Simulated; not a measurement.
## HfN: the effect of functional

Crystal: HfN.

```
Hf N
1.0
     0.00000    2.48713    2.48713
     2.48713    0.00000    2.48713
     2.48713    2.48713    0.00000
Hf N
1 1
Direct
  0.00000 0.00000 0.00000
  0.25000 0.25000 0.25000
```

The cell comes from a database or a generator and needn't be the stable form of this composition.

The cell isn't the ideal one: volume scaled by 1.04.

Alike in all runs:

```yaml
Program: an electronic-structure code
Task: single point
Potentials_or_basis: all-electron LAPW, scalar-relativistic
Cutoff: 381 eV (chosen from the basis error)
Basis_error_allowed: 0.001 eV/atom
k_mesh: 9 × 9 × 9
Occupations: fermi-dirac, width 0.05 eV
Spin: no spin polarisation
```

| functional | pressure (GPa) |
| --- | --- |
| LDA | -15.8 |
| PBEsol | ? |
| r2SCAN | -9.2 |

Q: What does the run with functional PBEsol give?

A: Pressure -11.6 GPa.

Runs at the PBE level aren't shown here.

Wall times with 2 atoms in the input: LDA single point, 25 s; PBEsol single point, 27 s; r2SCAN single point, 39 s. They ran on one thread of Arm Neoverse V1. Each time covers all that its run computed. The hosts were shared, so the times are rough. The program was a development build.
